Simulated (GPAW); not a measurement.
Write an ASE script for GPAW 26.7.0 that does the following.

| Item | Value |
| --- | --- |
| Task | band structure |
| Functional | PBEsol |
| Potentials or basis | PAW data sets generated in the run's folder for this functional |
| Cutoff | 600 eV |
| Basis | pw |
| k mesh | 7 × 7 × 2 |
| Occupations | fermi-dirac, width 0.05 eV |
| Spin | no spin polarisation |
| Hubbard terms | Mo d U = 4 eV |
| Maxiter | 150 |
| Band path | GMKGALHA,LM,KH |
| Band points | 80 |

The system is MoWSe4.

```
W Mo Se
1.0
     3.32763    0.00000    0.00000
    -1.66381    2.88181    0.00000
     0.00000    0.00000   14.32333
W Mo Se
1 1 4
Direct
  0.33333 0.66667 0.00000
  0.00000 0.00000 0.50000
  0.00000 0.00000 0.88257
  0.33333 0.66667 0.61682
  0.33333 0.66667 0.38318
  0.00000 0.00000 0.11743
```

The cell comes from a database or a generator and needn't be the stable form of this composition.

One way to write it, as run:

run.py

```python
from ase import Atoms
from ase.dft.bandgap import bandgap
from ase.io import write
from ase.units import GPa
from gpaw import GPAW, PW, setup_paths

setup_paths.insert(0, '.')

atoms = Atoms(['W', 'Mo', 'Se', 'Se', 'Se', 'Se'],
              cell=[[3.3276276689, 0.0, 0.0],
                    [-1.6638138344, 2.8818100956, 0.0],
                    [0.0, 0.0, 14.32333]],
              scaled_positions=[[0.3333333333, 0.6666666667, 0.0],
                                [0.0, 0.0, 0.5],
                                [0.0, 0.0, 0.882569],
                                [0.3333333333, 0.6666666667, 0.616817],
                                [0.3333333333, 0.6666666667, 0.383183],
                                [0.0, 0.0, 0.117431]],
              pbc=True)

calc = GPAW(mode=PW(600),
            xc='PBEsol',
            kpts={'size': (7, 7, 2), 'gamma': True},
            occupations={'name': 'fermi-dirac', 'width': 0.05},
            setups={'Mo': ':d,4.0'},
            nbands=46,
            convergence={'density': 1e-05, 'energy': 1e-05},
            maxiter=150,
            txt='gpaw.txt')
atoms.calc = calc
energy = atoms.get_potential_energy()
forces = atoms.get_forces()
stress = atoms.get_stress()
calc.write('gs.gpw')
write('result.traj', atoms)
print(f'Energy: {energy:.6f} eV')
print('Forces (eV/A):')
print(forces.round(4))
print('Stress (GPa):', (stress / GPa).round(3))
print('Fermi level:', round(calc.get_fermi_level(), 4), 'eV')
print(f'Gap: {bandgap(calc)[0]:.4f} eV, direct: {bandgap(calc, direct=True)[0]:.4f} eV')

path = atoms.cell.bandpath('GMKGALHA,LM,KH', npoints=80, eps=1e-4)
bs_calc = calc.fixed_density(kpts=path, symmetry='off', nbands=72,
                             convergence={'bands': 'CBM+6.0', 'eigenstates': 1e-6}, txt='bands.txt')
bs = bs_calc.band_structure()
bs.write('bs.json')
print(f'Gap on the path: {bandgap(bs_calc)[0]:.4f} eV')
```

Potentials or basis: PAW data sets generated in the run's folder for this functional, pw.

Command:

```sh
$ gpaw-setup -f PBEsol Mo Se W
$ OMP_NUM_THREADS=1 python run.py
```

Results of the run:

* Pressure: -4.5 GPa
* Largest force: 0.475 eV/Å
* Band gap along the path: 0.96 eV, direct

Caveat: spin-orbit coupling is left out, which moves the levels of the heavy elements; this functional lacks dispersion, which binds the layers, so the pressure and a relaxed spacing across them are unreliable.

It took 4.8 min on 1 thread of Arm Neoverse V2, on a shared host, peak memory 0.85 GiB.
